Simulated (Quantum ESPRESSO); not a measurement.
Runs of Quantum ESPRESSO 7.5 on MnPt2. The structure is trigonal, space group P-3m1 (No. 164). The conventional cell has a = 2.858 Å, b = 2.858 Å, c = 6.533 Å, α = 90.00°, β = 90.00°, γ = 120.00°. Pt (site symmetry 3m) is surrounded by 3 Mn at 2.64 Å and 9 Pt at 2.86 to 2.91 Å. Mn (site symmetry -3m) is surrounded by 6 Pt at 2.64 Å and 6 Mn at 2.86 Å. The cell comes from a database or a generator and needn't be the stable form of this composition.

```tsv
task	level	potentials or basis	cell	k mesh	cutoff (eV)	most ionic steps	forc conv thr	etot conv thr	ion dynamics	cell dynamics	mesh quality	gap on the mesh (eV)	pressure (GPa)	moment (μB)	largest force (eV/Å)
relaxation of cell and atoms	PBEsol	GBRV 1.5 PBEsol	relaxed to 20 GPa	6 × 6 × 2	707	40	0.0004 Ry/bohr	1e-05 Ry	bfgs	bfgs	coarse	none	20.1	(b)	-
relaxation of cell and atoms	PBEsol	GBRV 1.5 PBEsol	relaxed to 30 GPa	6 × 6 × 2	707	40	0.0004 Ry/bohr	1e-05 Ry	bfgs	bfgs	coarse	none	30.2	2.82	0.01
relaxation of cell and atoms	PBEsol	GBRV 1.5 PBEsol	relaxed to 0.3 kbar	6 × 6 × 2	707	40	0.0004 Ry/bohr	1e-05 Ry	bfgs	bfgs	coarse	none	0.0	(a)	0.01
relaxation of cell and atoms	PBEsol	GBRV 1.5 PBEsol	relaxed to 5 GPa	6 × 6 × 2	707	40	0.0004 Ry/bohr	1e-05 Ry	bfgs	bfgs	coarse	none	5.0	3.91	-
relaxation of cell and atoms	PBEsol	GBRV 1.5 PBEsol	relaxed to 2 GPa	6 × 6 × 2	707	40	0.0004 Ry/bohr	1e-05 Ry	bfgs	bfgs	coarse	none	2.0	4.17	-
single point	PBEsol	GBRV 1.5 PBEsol	atoms moved at random, drawn with an rms of 0.05 Å	11 × 11 × 4	612	-	-	-	-	-	not flagged	none	-9.5	4.56	0.41
single point	PBE	SSSP 1.3 efficiency PBE	as given	11 × 11 × 4	884	-	-	-	-	-	not flagged	none	(c)	4.58	0.04
relaxation of cell and atoms	PBEsol	GBRV 1.5 PBEsol	relaxed to 10 GPa	6 × 6 × 2	707	40	0.0004 Ry/bohr	1e-05 Ry	bfgs	bfgs	coarse	none	10.1	3.61	-
```

Alike in all rows: spin collinear, ferromagnetic start; smearing fermi-dirac 0.05 eV.

Question: Estimate the missing entries.

Answer: (a) 4.40; (b) 2.86; (c) -0.9.

Caveats: some runs use coarse meshes.

A k mesh can miss the band edges, and the runs leave out spin-orbit coupling on Pt.

A gap of «none» marks a metal or a gap under the smearing width.

Wall times with 3 atoms in the input: PBE single point, 2.6 min on 2 MPI ranks of Arm Neoverse V1; PBEsol cell relaxation (6 runs), 3.1 to 3.5 min each on 2 MPI ranks of Arm Neoverse V2; PBEsol single point, 6.5 min on 2 MPI ranks of Arm Neoverse V1. Launch command: `OMP_NUM_THREADS=1 mpirun -n 2 pw.x -nk 2 -in pw.in > pw.out`. This isn't a like-for-like benchmark. The hosts were shared, so the times are rough.
